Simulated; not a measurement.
Set up this calculation, as the native input.

```yaml
Task: single point
Functional: PBE0
Potentials_or_basis: built-in PAW
Cutoff: "420 eV (not typed: the program's choice for these potentials)"
k_mesh: 4 × 5 × 5
Occupations: fermi-dirac, width 0.05 eV
Spin: no spin polarisation
```

TiSi:

```
Ti Si
1.0
     3.79895    0.00000    0.00000
     0.00000    1.80670    2.13948
     0.00000   -1.80670    2.13948
Ti Si
1 1
Direct
  0.00000 0.04484 0.04484
  0.50000 0.55666 0.55666
```

The cell comes from a database or a generator and needn't be the stable form of this composition.

One way to write it, as run:

input

```
crystal:
  lattice:
    - [3.798949, 0.0, 0.0]
    - [0.0, 1.806697, 2.139481]
    - [0.0, -1.806697, 2.139481]
  atoms:
    - { symbol: Ti, position: [0.0, 0.044836, 0.044836] }
    - { symbol: Si, position: [0.5, 0.556664, 0.556664] }
hamiltonian:
  xc: pbe0
  pseudopotentials: { kind: paw }
kpoints:
  mp_grid: { grid: [4, 5, 5] }
scf:
  occupations: { method: fermi_dirac, width: 0.05 }
output:
  forces: true
  stress: true
  eigenvalues: true
  write_density: true
  write_potential: true
  elf: true
  volumetric_format: npy
```

It gave:

The pressure is -2.1 GPa. The largest force is 0.046 eV/Å and the band gap on the k mesh is none (metal or under the smearing width).

Caveat: the k mesh is coarse (spacing up to 0.46 Å⁻¹), so the values aren't converged, least of all with exact exchange; the PAW data sets come from PBE, with cores solved anew for the run's functional, which leaves a small shift of forces and pressure; the thresholds are loose for stress.

It took 16 s on 1 × NVIDIA H100 80GB HBM3 with 2 threads of AMD EPYC 7R13 Processor (Zen 3), with other jobs on the host, peak memory 1.8 GiB.
